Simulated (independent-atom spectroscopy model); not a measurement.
## Ion backscattering of Sr₂NiTeO₆

Material: Sr₂NiTeO₆, density 6.162 g/cm³ (from a cell in the Crystallography Open Database). Calculated for a thin film: kinematic factor at the mean atomic weight, Rutherford cross section in the laboratory frame with L'Ecuyer screening, area = atoms × cross section. Energy loss, isotope splitting and nuclear resonances are left out, resolution is ideal, and atoms about as light as the ion give no peak.

Conditions: 3 MeV ⁷Li ions, scattering angle 160°.

```csv
energy (keV),assignment,relative intensity,kinematic factor,cross section (b/sr)
482,O,9.0,0.1607,0.0588
1882,Ni,26.8,0.6275,1.05
2197,Sr,100.0,0.7325,1.95
2423,Te,93.9,0.8077,3.67
```
